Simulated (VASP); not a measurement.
TaF3 under changes of volume

One of the cells (15.140 Å³/atom); the others are scaled copies at fixed shape and fractional positions:

```
Ta F
1.0
     3.92704    0.00000    0.00000
     0.00000    3.92704    0.00000
     0.00000    0.00000    3.92704
Ta F
1 3
Direct
  0.00000 0.00000 0.00000
  0.00000 0.00000 0.50000
  0.00000 0.50000 0.00000
  0.50000 0.00000 0.00000
```

* Program: VASP 6.6.1
* Functional: PBEsol
* Potentials or basis: VASP PAW PBE potentials, release 64 (Ta_pv, F)
* Cutoff: 520 eV
* k mesh: 7 × 7 × 7
* Occupations: fermi-dirac, width 0.05 eV
* Spin: no spin polarisation

```csv
volume (Å³/atom),energy over the lowest point (meV/atom),pressure (GPa)
13.953,244.74,35.3
14.250,183.50,30.1
14.547,?,?
15.140,51.67,17.1
15.437,22.70,13.6
15.734,0.00,10.4
```

**Question.** What does the run at 14.547 Å³/atom give?

**Answer.** Energy over the lowest point 131.35 meV/atom; pressure 25.4 GPa.

Worked out: A Birch-Murnaghan fit of order 3 (a polynomial in V^(-2/3)) to the other rows has no minimum within the range. It gives 131.39 meV/atom at 14.547 Å³/atom, against the run's 131.35, and -dE/dV = 25.8 GPa, against 25.4.

Energies are extrapolated to zero smearing.

Caveats: the PAW data sets were made with another functional, which shifts forces and pressure a little.

Time and hardware: 6 timed runs behind this (PBEsol equation of state; inputs of 4 atoms) needed 32 to 47 s of wall time each (median 40 s), on one MPI rank of Intel Xeon Platinum 8375C (Ice Lake). Launch command: `mpirun -np 1 vasp_std > vasp.out`. The hosts were shared with other jobs.
